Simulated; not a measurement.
# TaNi3 under changes of volume

One of the cells (12.259 Å³/atom); the others are scaled copies at fixed shape and fractional positions:

```
Ta Ni
1.0
    -1.81350    1.81350    3.72750
     1.81350   -1.81350    3.72750
     1.81350    1.81350   -3.72750
Ta Ni
1 3
Direct
  0.00000 0.00000 0.00000
  0.50000 0.50000 0.00000
  0.25000 0.75000 0.50000
  0.75000 0.25000 0.50000
```

```yaml
Program: an electronic-structure code
Functional: r2SCAN
Potentials_or_basis: all-electron LAPW, scalar-relativistic
Cutoff: 293 eV (chosen from the basis error)
Basis_error_allowed: 0.002 eV/atom
k_mesh: 10 × 10 × 10
Occupations: fermi-dirac, width 0.05 eV
Spin: collinear spin, ferromagnetic start
Starting_moments: "[0.0, 1.0, 1.0, 1.0] μB"
```

```csv
volume (Å³/atom),energy over the lowest point (meV/atom),pressure (GPa)
11.523,15.77,10.9
11.769,?,?
12.014,0.00,-0.1
12.259,3.88,-4.8
12.504,14.50,-9.0
12.749,31.10,-12.7
12.994,53.12,-16.0
```

Task: What does the run at 11.769 Å³/atom give?

Result: Energy over the lowest point 3.66 meV/atom; pressure 5.1 GPa.

Worked out: A Birch-Murnaghan fit of order 3 (a polynomial in V^(-2/3)) to the other rows has its minimum at 12.01 Å³/atom with B0 = V·E''(V) = 242 GPa and B' = 4.5 at fixed shape and positions, which overstates the stiffness. It gives 3.64 meV/atom at 11.769 Å³/atom, against the run's 3.66, and -dE/dV = 5.0 GPa, against 5.1.

Energies are extrapolated to zero smearing.

Caveats: the starting moments weren't kept.

Timing: 7 timed runs behind this (r2SCAN single point; inputs of 4 atoms) took 99 s to 2 min of wall time each (median 1.8 min), on 4 threads of Arm Neoverse V2. Launch command: `dft run input.yaml --threads 4 --pin off --max-ram 12288MiB --backend cpu --events-out ev --progress --plain --runs-dir out`. The hosts were shared, so the times are rough. The program was a development build.
